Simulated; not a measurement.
# Li$_{6}$CoCl$_{8}$: input and output

input.yaml

```yaml
crystal:
  lattice:
    - [0.0, 5.103898, 5.103898]
    - [5.103898, 0.0, 5.103898]
    - [5.103898, 5.103898, 0.0]
  atoms:
    - { symbol: Cl, position: [0.757, 0.243, 0.243] }
    - { symbol: Cl, position: [0.243, 0.757, 0.243] }
    - { symbol: Cl, position: [0.243, 0.757, 0.757] }
    - { symbol: Cl, position: [0.757, 0.243, 0.757] }
    - { symbol: Cl, position: [0.243, 0.243, 0.757] }
    - { symbol: Cl, position: [0.757, 0.757, 0.243] }
    - { symbol: Cl, position: [0.25, 0.25, 0.25] }
    - { symbol: Cl, position: [0.75, 0.75, 0.75] }
    - { symbol: Li, position: [0.5, 0.0, 0.0] }
    - { symbol: Li, position: [0.5, 0.0, 0.5] }
    - { symbol: Li, position: [0.0, 0.5, 0.5] }
    - { symbol: Li, position: [0.0, 0.5, 0.0] }
    - { symbol: Li, position: [0.5, 0.5, 0.0] }
    - { symbol: Li, position: [0.0, 0.0, 0.5] }
    - { symbol: Co, position: [0.0, 0.0, 0.0] }
  symmetry: { tolerance: 0.0003 }
kpoints:
  mp_grid: { grid: [5, 5, 5], shift: [0, 0, 0] }
magnetization:
  spin_polarized: false
scf:
  occupations: { method: methfessel_paxton, width: 0.0194 }
  lower_state_search: "off"
  max_iter: 200
hamiltonian:
  pseudopotentials: { kind: paw }
  xc: pbe
basis:
  ecutwfc: 420
  fft_grid_basis: typed
output:
  forces: true
  stress: true
  eigenvalues: true
  bader: true
  populations: true
  elf: true
  write_potential: true
  volumetric_format: npy
  dos:
    e_range: [-12, 8]
    de: 0.05
    projected: { site_lists: { Cl: [Cl], Co: [Co], Li: [Li] } }
checkpoint:
  read: saved_state
```

The saved state is an earlier solution for the same cell, perhaps on another mesh. 

Excerpt of what it printed:

```
Pseudopotentials: kind: paw
Pseudopotential: Cl, paw, valence charge 7, recommended cutoff 420 eV (normal), Cl.paw
Pseudopotential: Li, paw, valence charge 3, recommended cutoff 420 eV (normal), Li.paw
Pseudopotential: Co, paw, valence charge 17, recommended cutoff 420 eV (normal), Co.paw
Functional definition: PBE
  exchange = pbe_x(kappa = kappa, mu = beta*pi^2/3)
  correlation = pbe_c(beta = beta)
Crystal: 15 atoms, lattice volume = 265.911 Å³
Basis set: ecut = 420 eV, 5065 PW (Γ), exchange–correlation on 100×100×100 points (8 copies of the dense FFT grid, shifted against one another)
Bands: 61, of which v1, the nominal top of the filled ones, is band 46 counted from 1 (45 counted from 0)
Symmetry: 48 space group operations
Space group: Fm-3m (ITA 225), of the structure as read, at distance tolerance 1.9e-3 Å
k-points: 10 of 125
Initial density: read from a saved state, or passed on in memory by an earlier SCF of this step, an earlier step, the calling program or the single point that the run made first
Functional: x = pbe(κ = 0.804, μ = 0.2195), c = pbe(β = 0.0667)
Free energy (F): -15012.8914 eV
Harris-Foulkes:  -15012.8914 eV  (|F-HF|=5.90e-8)
Internal energy: -15012.8913 eV  (E = F + TS)
E sigma→0 (E₀):  -15012.8913 eV
Entropy (-TS):    0.0000 eV (-0.003 meV/atom)
Fermi energy:    4.5945 eV
--- Per-component energies (eV) ---
  E_band       = -1110.8880
  E_kinetic    = 1867.8206
  E_local      = -7716.0426  (includes V_loc(G=0)·N_el)
  E_nonlocal   = 494.0568
  E_hartree    = 3026.9363
  E_xc         = -1079.9192
  E_vxc        = -1263.6361  (∫ρ·V_xc dr)
  E_paw        = -6920.2774  (= ΣΔE_a)
  E_vpaw       = -546.9403  (= ΣTr[D̂ρ^β])
  E_aug_tail   = 0.0007  (compensation charges beyond the density's cutoff)
  E_ewald      = -4685.4664
  E_smearing   =  0.0000  (= −TS)
--- Forces (eV/Å), atoms counted from 1 ---
  atom   1  Cl    -0.6492     0.0000     0.0000
  atom   2  Cl     0.0000    -0.6492     0.0000
  atom   3  Cl     0.6492     0.0000     0.0000
  atom   4  Cl     0.0000     0.6492     0.0000
  atom   5  Cl     0.0000     0.0000    -0.6492
  atom   6  Cl     0.0000     0.0000     0.6492
  atom   7  Cl     0.0000     0.0000     0.0000
  atom   8  Cl     0.0000     0.0000     0.0000
  atom   9  Li     0.0000     0.0000     0.0000
  atom  10  Li     0.0000     0.0000     0.0000
  atom  11  Li     0.0000     0.0000     0.0000
  atom  12  Li     0.0000     0.0000     0.0000
  atom  13  Li     0.0000     0.0000     0.0000
  atom  14  Li     0.0000     0.0000     0.0000
  atom  15  Co     0.0000     0.0000     0.0000
--- Stress (GPa, compression-positive) ---
       -1.1745       0.0000       0.0000
        0.0000      -1.1745       0.0000
        0.0000       0.0000      -1.1745
  P = ⅓ Tr σ = -1.1745 GPa (-11.745 kbar)
--- Bader charges: 15 sites ---
  site symbol  charge [e]  shift [e]
     0     Cl     -0.7529     0.0010
     1     Cl     -0.7529     0.0010
     2     Cl     -0.7529     0.0010
     3     Cl     -0.7529     0.0010
     4     Cl     -0.7529     0.0010
     5     Cl     -0.7529     0.0010
     6     Cl     -0.8988     0.0005
     7     Cl     -0.8988     0.0005
     8     Li      0.9009     0.0005
     9     Li      0.9009     0.0005
    10     Li      0.9009     0.0005
    11     Li      0.9009     0.0005
    12     Li      0.9009     0.0005
    13     Li      0.9009     0.0005
    14     Co      0.9098     0.0080
```

Origin: a database entry at a rescaled volume. Caveats: no spin polarisation, so a magnetic state may lie lower.

Run time: the run behind this (15 atoms in its input) took 75 s of wall time on one thread (processor not recorded). The program was a development build.
